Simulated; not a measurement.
# Y: the change of pressure and energy less free atoms with volume scale

Results calculated with an electronic-structure code, not measured. Periodic Kohn-Sham DFT of a crystal at fixed atoms, scaled to volume_scale times the given cell; pressure positive in compression, energy less spherical unpolarised free atoms, largest_vzz the field gradient of largest size among the nuclei.

The cell before it is scaled or strained (space group Fm-3m, No. 225):
```
CELL_PARAMETERS angstrom
0.00000 2.48500 2.48500
2.48500 0.00000 2.48500
2.48500 2.48500 0.00000
ATOMIC_POSITIONS crystal
Y 0.00000 0.00000 0.00000
```

Settings of every row: method all-electron LAPW; functional PBE; relativity scalar; k mesh 14x14x14; filling fermi-dirac; smearing width 0.03 eV; basis error target 1 meV/atom; nucleus gaussian.

Atom start moment: 0 on all atoms.

| row | volume scale | V (Å³/atom) | pressure (GPa) | energy less free atoms (eV/atom) |
| --- | --- | --- | --- | --- |
| 1 | 0.9405 | 28.865 | 5.503 | -4.5038 |
| 2 | 0.97 | 29.77 | ? | ? |
| 3 | 1 | 30.691 | 2.378 | -4.548 |
| 4 | 1.03 | 31.612 | 1.065 | -4.5578 |
| 5 | 1.06 | 32.532 | -0.1 | -4.5605 |

Question: what pressure and energy less free atoms should row 2 give?

Worked fit of pressure. Take u = (V_r/V)^(2/3) − 1 with V_r = 31.151 Å³ an atom, which is twice the finite (Eulerian) strain; such expansions in the strain, on which the Birch-Murnaghan equation of state is built, carry the rest volume and the bulk modulus. The shown rows have u = 0.05212, 0.00997, -0.00975, -0.0285. Least squares give pressure = 1.7023 + 66.651 × u + 120.26 × u² GPa; a straight line predicts inner rows, each left out in turn, worse (root mean square 0.12 against 0.0022 GPa). The rows lie off it by 0.000, -0.001, 0.001, 0.000. The pressure vanishes at u = -0.0268, or V = 32.45 Å³ an atom, and there the bulk modulus at fixed shape and fractions is B = −V dP/dV = (2/3)(1 + u) dP/du = 39.1 GPa. The withheld row has u = 0.03069, so the fit gives 1.7023 + 66.651 × (0.03069) + 120.26 × (0.03069)² = 3.861 GPa.

The calculation gave 3.859 GPa. The fit lies 0.002 GPa (0.036 % of the column's range) above it; its largest miss of a shown row is 0.001 GPa.

Worked fit of energy less free atoms. Take u = (V_r/V)^(2/3) − 1 with V_r = 31.151 Å³ an atom, which is twice the finite (Eulerian) strain; such expansions in the strain, on which the Birch-Murnaghan equation of state is built, carry the rest volume and the bulk modulus. The shown rows have u = 0.05212, 0.00997, -0.00975, -0.0285. Least squares give energy less free atoms = −4.55382 + 0.4912 × u + 8.992 × u² eV/atom; a straight line predicts inner rows, each left out in turn, worse (root mean square 0.0089 against 8.9e-05 eV/atom). All shown rows lie on it to the printed digit. Its lowest point lies at u = -0.0273, or V = 32.47 Å³ an atom, and the curvature there gives the bulk modulus at fixed shape and fractions, B = (4/9)(1 + u)² E″(u)/V = 37.3 GPa. The withheld row has u = 0.03069, so the fit gives −4.55382 + 0.4912 × (0.03069) + 8.992 × (0.03069)² = -4.5303 eV/atom.

The calculation gave -4.5302 eV/atom. The fit lies 0.0001 eV/atom (0.18 % of the column's range) below it, one unit of the last digit.

Time and hardware: 5 timed runs behind this took 5.4 to 8.4 s of wall time each (median 5.7 s), on one thread (processor not recorded). The program was a development build.
